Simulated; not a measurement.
## PbI2: strain and displacement

```
Pb I
1.0
     4.55500    0.00000    0.00000
    -2.27750    3.94475    0.00000
     0.00000    0.00000    6.97700
Pb I
1 2
Direct
  0.00000 0.00000 0.00000
  0.33333 0.66667 0.26500
  0.66667 0.33333 0.73500
```

Atoms are numbered in the order listed.

The conventional cell has a = 4.555 Å, b = 4.555 Å, c = 6.977 Å, α = 90.00°, β = 90.00°, γ = 120.00°. Pb (atom 1) is surrounded by 6 I at 3.21 Å. I (atom 2) has 3 Pb at 3.21 Å as nearest neighbours.

The cell is COD entry 9009114, as deposited and not checked against the literature; nothing was relaxed.

Spin–orbit coupling is left out, though it moves levels of the heavy atoms by tenths of an eV or more.

Level of theory: DFT, PBEsol, all-electron LAPW, scalar-relativistic.

Numerical set-up: a Γ-centred 8×8×5 k mesh, Fermi–Dirac smearing of 0.02 eV, basis error target 1 meV/atom, no spin polarisation.

The unchanged cell is at 0.06 GPa.

x, y and z are the Cartesian axes of the cell as listed; fractional coordinates follow a strain, and an engineering shear is twice the off-diagonal strain component.

**Question.** One change gave: energy change +2 meV/atom; stress change (xx, yy, zz, yz, xz, xy) 0.28, -0.24, 0.02, -0.48, -0.23, -0.02 GPa, compression positive; change of the force on I2 (-0.042, -0.090, 0.004) eV/Å; gap on the k mesh 2.19 → 2.19 eV. Which change was it?
A. equal xy, yz and zx engineering shear strains of -2 %
B. equal xy, yz and zx engineering shear strains of +1 %
C. equal xy, yz and zx engineering shear strains of +2 %
D. equal xy, yz and zx engineering shear strains of -1 %

**Answer.** C. For equal xy, yz and zx engineering shear strains of -2 %: energy change +2 meV/atom; stress change (xx, yy, zz, yz, xz, xy) -0.26, 0.30, 0.02, 0.50, 0.20, 0.03 GPa, compression positive; change of the force on I2 (0.038, 0.096, 0.004) eV/Å; gap on the k mesh 2.19 → 2.18 eV. For equal xy, yz and zx engineering shear strains of -1 %: energy change under 1 meV/atom; stress change (xx, yy, zz, yz, xz, xy) -0.13, 0.14, 0.00, 0.25, 0.10, 0.01 GPa, compression positive; change of the force on I2 (0.019, 0.047, 0.001) eV/Å; gap on the k mesh 2.19 → 2.19 eV. For equal xy, yz and zx engineering shear strains of +1 %: energy change under 1 meV/atom; stress change (xx, yy, zz, yz, xz, xy) 0.14, -0.13, 0.00, -0.24, -0.11, -0.01 GPa, compression positive; change of the force on I2 (-0.020, -0.046, 0.001) eV/Å; gap on the k mesh 2.19 → 2.19 eV.

Time and hardware: 5 timed runs behind this (inputs of 3 atoms) needed 69 s to 2.5 min of wall time each (median 2.5 min), on one thread of AMD EPYC 7R43 (Zen 3) or Arm Neoverse V1. Launch command: `dft run input.yaml --threads 1 --pin off --max-ram 4096MiB --backend cpu --events-out ev --progress --plain --runs-dir out`. The hosts were shared with other jobs. The program was a development build.
